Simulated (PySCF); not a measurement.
Here is a PySCF 2.14.0 calculation.

The input run.py:

```python
import json
import numpy as np
from pyscf.pbc import gto, scf, dft, df

cell = gto.Cell()
cell.a = '''
  0.0000000000    3.2651420000    3.2651420000
  3.2651420000    0.0000000000    3.2651420000
  3.2651420000    3.2651420000    0.0000000000'''
cell.atom = '''
Sn   0.0000000000    0.0000000000    0.0000000000
S    1.6325710000    1.6325710000    1.6325710000'''
cell.unit = 'A'
cell.basis = {'S': 'DZVP-MOLOPT-SR-GTH-q6', 'Sn': 'DZVP-MOLOPT-SR-GTH-q4'}
cell.pseudo = {'S': 'GTH-PBE-q6', 'Sn': 'GTH-PBE-q4'}
cell.ke_cutoff = 66  # hartree
cell.exp_to_discard = 0.02
cell.precision = 1e-08
cell.space_group_symmetry = True
cell.symmorphic = False
cell.max_memory = 2940  # MB
cell.verbose = 4
cell.build()

res = {}
kpts = cell.make_kpts([7, 7, 7], space_group_symmetry=True, time_reversal_symmetry=True)
cell.space_group_symmetry = False  # the mesh holds the operations; no search on the supercells of the integral code
mf = dft.KRKS(cell, kpts, xc='pbesol')
mf = mf.multigrid_numint()
mf = mf.smearing(sigma=0.00183747, method='fermi')  # hartree
mf.conv_tol = 1e-07
mf.max_cycle = 60

mf.kernel()
res.update(converged=bool(mf.converged), e_tot=mf.e_tot, nelec=cell.nelectron, nao=cell.nao, mesh=list(map(int, cell.mesh)), a=cell.lattice_vectors().tolist(), coords=cell.atom_coords().tolist(),
           mo_energy=[np.real(x).tolist() for x in mf.mo_energy], mo_occ=[np.real(x).tolist() for x in mf.mo_occ])
res.update(e_free=mf.e_free, e_zero=mf.e_zero)
res.update(kpts=kpts.kpts_scaled_ibz.tolist(), weights=kpts.weights_ibz.tolist())
res['parts'] = {k: float(np.real(v)) for k, v in mf.scf_summary.items() if np.isscalar(v)}
json.dump(res, open('results.json', 'w'))
if not mf.converged:
    raise SystemExit('SCF not converged')

print('levels (eV)')
for i, kp in enumerate(res['kpts'][:40]):
    print('k %7.4f %7.4f %7.4f  ' % tuple(kp), ' '.join('%.3f' % (x * 27.211386) for x in res['mo_energy'][i][:10]))

mf = mf.to_khf()  # unfold to the whole mesh
kpts = mf.kpts
# Mulliken populations
dm, s = np.asarray(mf.make_rdm1()), np.asarray(mf.get_ovlp())
sites = cell.aoslice_by_atom()[:, 2:]
tot = np.einsum('kij,kji->i', dm, s).real / len(kpts)
res['mulliken'] = [cell.atom_charge(i) - tot[a0:a1].sum() for i, (a0, a1) in enumerate(sites)]
print('Mulliken charges', np.round(res['mulliken'], 5))

# density of states, Gaussians of 0.15 eV
e = np.asarray(mf.mo_energy).real.reshape(1, -1) * 27.211386
ef = mf.get_fermi()
ef = np.max(ef) * 27.211386
x = np.arange(-15, 10.01, 0.1) + round(ef, 1)
dos = np.exp(-((x[:, None, None] - e) / 0.15) ** 2 / 2).sum(-1).T / (0.15 * np.sqrt(2 * np.pi) * len(kpts)) * 2
res.update(dos_e=x.tolist(), dos=dos.tolist())
for a, b in zip(x[::5], dos.T[::5]):
    print('%8.2f' % a, ' '.join('%9.4f' % y for y in b))

# density on a uniform mesh
grids = dft.gen_grid.UniformGrids(cell)
grids.mesh = [25, 25, 25]
grids.build()
ni = dft.numint.KNumInt()
rho = [ni.get_rho(cell, x, grids, kpts) for x in [dm]]
np.save('rho.npy', np.reshape(rho, (-1, *grids.mesh)))
res['done'] = True
json.dump(res, open('results.json', 'w'))
```

Potentials or basis: DZVP-MOLOPT-SR/GTH-PBE (potentials made for PBE).

Launch:

```sh
$ OMP_NUM_THREADS=2 python -u run.py > log
```

Problem. What does it give for the band gap on the k mesh?

Solution. 0.23 eV, indirect (least direct gap 0.67 eV).

Problem. Estimate the Mulliken charges.

Solution. Sn +0.37; S -0.37 e.

States per cell in windows of 1 eV (zero at the valence-band top; states under -8 eV left out):
```csv
from (eV),total
-8.0,0.58
-7.0,1.24
-6.0,0.18
-5.0,0.08
-4.0,2.54
-3.0,1.42
-2.0,0.66
-1.0,1.17
0.0,0.45
1.0,0.98
2.0,2.27
3.0,1.86
4.0,0.57
5.0,0.04
6.0,1.01
7.0,0.68
```

Caveat: spin-orbit coupling is left out, which moves the levels of the heavy elements; an odd mesh through Γ misses points on the zone boundary, where band edges often lie; the basis of atomic orbitals isn't converged, which shifts pressures, moduli and gaps.

The PySCF run behind this (2 atoms in its input) took 5.5 min of wall time on 2 threads of Intel Xeon at 2.5 GHz (Skylake/Cascade Lake). The host was shared, so the time is rough.
